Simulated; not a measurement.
# SiO2 under pressure: fit and missing row

SiO2, Ima2, a = 9.882 Å, b = 8.567 Å, c = 5.122 Å. This isn't the usual stable structure of the compound. The program: PBEsol, PAW, 420 eV, Γ-centred 6×6×6 mesh on 12 atoms, Gaussian smearing 0.02 eV; no spin polarisation. Cell and atoms are relaxed at each pressure, and no other structure is tried, so the rows at high pressure may lie past a change of phase.

| V (Å³/atom) | P (GPa) |
| --- | --- |
| 9.109 | ? |
| 10.552 | 12.02 |
| 14.903 | 3.99 |
| 17.390 | 0.98 |
| 18.066 | 0.01 |
| 18.823 | -1.01 |

**Question.** Take V0 = 18.066 Å³/atom, count pressures from its P0 = 0.01 GPa, fit the third-order Birch–Murnaghan form to the other rows, and predict the missing pressure.

**Answer.** With the Eulerian strain f = ½[(V0/V)^(2/3) − 1] and y = (P − P0)/[3f(1 + 2f)^(5/2)], the form is the line y = B0 + 1.5 B0 (B0′ − 4) f. Rows (f, y): 0.21557, 7.58; 0.06845, 14.06; 0.01288, 23.56; -0.01350, 26.97. Means f = 0.07085, y = 18.043; Σ(Δf)² = 0.03143, ΣΔfΔy = -2.577; the slope is their ratio. y = 23.85 − 82.02 f GPa, so B0 = 23.9 GPa and B0′ = 4 + 2 × (-82.02)/(3 × 23.85) = 1.71. At V = 9.109, f = 0.28928, y = 0.123 and P = 0.34 GPa. The run gave 25.00 GPa, so the fit is 24.66 GPa too low, 95 % of the span of the series, against an rms of 1.26 GPa on the fitted rows. The row lies outside the fitted range. The points of y bend away from a line: a fourth-order term fitted to them gives P = 32.70 GPa at this row's volume (the line 0.34, the run 25.00). With a term in f² added B0′ becomes -0.98, so this figure hangs on the form. A B0′ outside 2 to 8 is unusual except in layered or molecular crystals, and here it hangs on few rows.

The mesh isn't the same in all rows (6×6×6, 8×8×8).

Timing: 12 of the runs behind this (inputs of 12 atoms) took 27 s to 6.6 min of wall time each (median 1.7 min), on 2 threads of Arm Neoverse V2 or Intel Xeon Platinum 8259CL (Skylake/Cascade Lake). Among them: PBEsol cell relaxation, 2.2 min. Launch command: `dft run input.yaml --threads 2 --pin off --max-ram 5120MiB --backend cpu --events-out ev --progress --plain --runs-dir out`. The hosts were shared, and the program was a development build.
